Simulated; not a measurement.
# VIr: further runs on the relaxed cell

An exercise on one series of results from a longer session: the logs are not shown, and one member is left open.

Computed with an electronic-structure code (DFT PBE, scalar-relativistic, plane waves, PAW, unless a step's input says otherwise).

## The starting structure

The structure is tetragonal, space group P4/mmm (No. 123). The conventional cell has a = 2.752 Å, b = 2.752 Å, c = 3.667 Å, α = 90.00°, β = 90.00°, γ = 90.00°. V (site symmetry 4/mmm) is surrounded by 8 Ir at 2.67 Å and 4 V at 2.75 Å. Ir (site symmetry 4/mmm) is surrounded by 8 V at 2.67 Å and 4 Ir at 2.75 Å.

Coordinates:

```cif
data_structure
_symmetry_space_group_name_H-M 'P4/mmm'
_symmetry_Int_Tables_number 123
_cell_length_a 2.7522
_cell_length_b 2.7522
_cell_length_c 3.6674
_cell_angle_alpha 90.000
_cell_angle_beta 90.000
_cell_angle_gamma 90.000
_cell_volume 27.78
loop_
_atom_site_label
_atom_site_type_symbol
_atom_site_symmetry_multiplicity
_atom_site_Wyckoff_symbol
_atom_site_fract_x
_atom_site_fract_y
_atom_site_fract_z
_atom_site_occupancy
V1 V 1 d 0.50000 0.50000 0.50000 1
Ir1 Ir 1 a 0.00000 0.00000 0.00000 1
```

This cell was relaxed beforehand with the same method: volume 13.89 Å³/atom, gap on the mesh none (metal).

The first run:

input.yaml

```yaml
crystal:
  lattice:
    - [2.7522379773, 0.0, 0.0]
    - [0.0, 2.7522379773, 0.0]
    - [0.0, 0.0, 3.6673983198]
  atoms:
    - { symbol: V, position: [0.5, 0.5, 0.5] }
    - { symbol: Ir, position: [0.0, 0.0, 0.0] }
basis:
  ecutwfc: 420
kpoints:
  mp_grid: { grid: [16, 16, 12] }
  band_path:
    path:
      - [[0.0, 0.0, 0.0], [0.0, 0.5, 0.0], [0.5, 0.5, 0.0], [0.0, 0.0, 0.0], [0.0, 0.0, 0.5], [0.0, 0.5, 0.5], [0.5, 0.5, 0.5], [0.0, 0.0, 0.5]]
      - [[0.0, 0.5, 0.0], [0.0, 0.5, 0.5]]
      - [[0.5, 0.5, 0.0], [0.5, 0.5, 0.5]]
    npoints: 14
hamiltonian:
  xc: pbe
scf:
  occupations: { method: gaussian, width: 0.1 }
  n_extra_bands: 6
output:
  forces: true
  stress: true
  eigenvalues: true
  populations: true
  dos: { projected: true, de: 0.02, nscf_kmesh: { grid: [24, 24, 18] } }
  bader: true
  write_density: true
  write_potential: true
  elf: true
  volumetric_format: npy
checkpoint:
  read: start.run
  write: ck
  compress: false
  write_wavefunctions: false
  write_every: 100000
```

Command:

```
$ dft run input.yaml --threads 1 --pin off --max-ram 2560MiB --backend cpu --events-out ev --progress --plain --runs-dir out
```

Among the steps run: Static run: bands, density of states and charges; Relaxing with PBEsol; Relaxing with LDA; Relaxing with PBE+D3(BJ).

One table of the session follows, with a row left open; its other results are not shown here.

It belongs to the step «One structure, several functionals». 

```
functional  a (Å)  b (Å)  c (Å)  volume (Å³/atom)
       PBE  2.752  2.752  3.667             13.89
    PBEsol  2.720  2.720  3.634             13.44
       LDA      ?      ?      ?                 ?
PBE+D3(BJ)  2.724  2.724  3.632             13.48
```

Estimate the missing values for LDA.

As computed: a (Å): 2.701; b (Å): 2.701; c (Å): 3.612; volume (Å³/atom): 13.17. In the column «a (Å)» it is the lowest.

To keep in mind: Warnings in the runs' records: seeded moment not kept.

Wall time of the runs with 2 atoms in the input, where recorded: PBE+D3(BJ) cell relaxation, 52 s; PBEsol cell relaxation, 55 s; PBE single point, 60 s; LDA cell relaxation, 75 s; PBE cell relaxation, 1.8 min. They ran on one thread of Arm Neoverse V1 (where recorded). This isn't a like-for-like benchmark. Some hosts were shared with other jobs. The program was a development build.
